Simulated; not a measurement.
## Step by step: NbRu, relaxation of cell and atoms

These are results of DFT, PBE, PAW with the program's default frozen-core files, scalar-relativistic, not measurements.

Command: `dft run input.yaml --threads 1 --pin off --max-ram 2048MiB --backend cpu --events-out ev --progress --plain --runs-dir out` The run took about 27 s on 1 thread of a shared machine.

```yaml
crystal:
  lattice:
    - [2.9696948978, 0.0, 0.0]
    - [0.0, 2.9696948978, 0.0]
    - [0.0, 0.0, 3.3458562515]
  atoms:
    - { symbol: Nb, position: [0.0, 0.0, 0.0] }
    - { symbol: Ru, position: [0.5, 0.5, 0.5] }
kpoints:
  mp_grid: { grid: [11, 11, 10] }
scf:
  occupations: { method: fermi_dirac, width: 0.05 }
hamiltonian:
  xc: pbe
  pseudopotentials: { kind: paw }
output:
  forces: true
  stress: true
  efg: { contact_densities: true }
relax:
  f_tol: 0.005
  max_steps: 80
  cell: {}
```

Spin polarisation is left out, and whether a magnetic state lies lower isn't shown here.

The cell comes from COD entry 1538200, which wasn't checked; take it as a given geometry. The listed cell was then made from it by scaling, straining or moving an atom.

The cutoff is 420 eV; energies and pressures of the walk include the program's estimate of the Pulay term.

Each frame lists the cell vectors (Å), then Cartesian positions (Å); symmetry keeps all forces zero. Free energies count from the first step, -10431.1975 eV.

The walk took 8 evaluations in all; steps that aren't listed are left out.

Step 1: E = 0.0 meV, P = 22.25 GPa

```
cell 2.9697 0.0000 0.0000 0.0000 2.9697 0.0000 0.0000 0.0000 3.3459
Nb    0.0000    0.0000    0.0000
Ru    1.4848    1.4848    1.6729
```

Step 2: E = -81.1 meV, P = -12.15 GPa

```
cell 3.1174 0.0000 0.0000 0.0000 3.1174 0.0000 0.0000 0.0000 3.4906
Nb    0.0000    0.0000    0.0000
Ru    1.5587    1.5587    1.7453
```

Step 3:

```
cell 3.0662 0.0000 0.0000 0.0000 3.0662 0.0000 0.0000 0.0000 3.4271
Nb    0.0000    0.0000    0.0000
Ru    1.5331    1.5331    1.7135
```

Step 4: E = -159.4 meV, P = 0.18 GPa

```
cell 3.0600 0.0000 0.0000 0.0000 3.0600 0.0000 0.0000 0.0000 3.4126
Nb    0.0000    0.0000    0.0000
Ru    1.5300    1.5300    1.7063
```

Step 5: E = -159.4 meV, P = 0.02 GPa

```
cell 3.0623 0.0000 0.0000 0.0000 3.0623 0.0000 0.0000 0.0000 3.4097
Nb    0.0000    0.0000    0.0000
Ru    1.5311    1.5311    1.7048
```

(1) Give the energy, pressure of step 3.

(2) How does the relaxation end?

Answers

(1) E = -158.0 meV, P = -1.72 GPa
```
Nb    0.0000    0.0000    0.0000
Ru    1.5331    1.5331    1.7135
```

(2) It converges, with a = 3.068 Å, b = 3.068 Å, c = 3.398 Å, α = 90.00°, β = 90.00°, γ = 90.00° (conventional cell, space group P4/mmm). The last solve (on a basis chosen afresh for the final cell, so its energy is not quite comparable) gives E = -160.2 meV, P = -0.01 GPa:
```
cell 3.0679 0.0000 0.0000 0.0000 3.0679 0.0000 0.0000 0.0000 3.3975
Nb    0.0000    0.0000    0.0000
Ru    1.5339    1.5339    1.6988
```
